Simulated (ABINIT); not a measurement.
YN:

```
Y N
1.0
     0.00000    2.43850    2.43850
     2.43850    0.00000    2.43850
     2.43850    2.43850    0.00000
Y N
1 1
Direct
  0.00000 0.00000 0.00000
  0.50000 0.50000 0.50000
```

```yaml
Program: ABINIT 10.8.3 (patched build)
Task: single point
Functional: PBE
Potentials_or_basis: JTH PAW PBE v2.0
Cutoff: 707 eV
k_mesh: 9 × 9 × 9
Occupations: fermi-dirac, width 0.05 eV
Spin: no spin polarisation
```

On this cell: pressure 2.9 GPa; largest force zero by symmetry; band gap on the k mesh 0.24 eV, indirect (least direct gap 0.64 eV).

The same run follows on a disturbed copy (atoms moved at random, drawn with an rms of 0.05 Å):

```
CELL_PARAMETERS angstrom
0.00000 2.43850 2.43850
2.43850 0.00000 2.43850
2.43850 2.43850 0.00000
ATOMIC_POSITIONS crystal
Y 0.01193 0.98222 0.01773
N 0.49027 0.50510 0.50827
```

**Question.** What does the disturbed cell give?

**Answer.** The energy moves by +2.8 meV/atom; pressure 3.1 GPa; largest force 0.162 eV/Å; band gap on the k mesh 0.34 eV, indirect (least direct gap 0.70 eV).

Forces in eV/Å, atoms in the order of the input:
```
Y    0.055 -0.153  0.005
N   -0.055  0.153 -0.005
```

Stress tensor (GPa, compression positive):
```
 2.83  0.08 -0.01
 0.08  3.83  0.01
-0.01  0.01  2.59
```

Caveats: an odd mesh through Γ misses points on the zone boundary, where band edges often lie.

Of two timed runs behind this (PBE single point; inputs of 2 atoms), the shorter needed 19 s of wall time and the longer 2.7 min, on one thread of Arm Neoverse V1. Launch command: `abinit run.abi > log 2>&1`. The hosts were shared, so the times are rough.
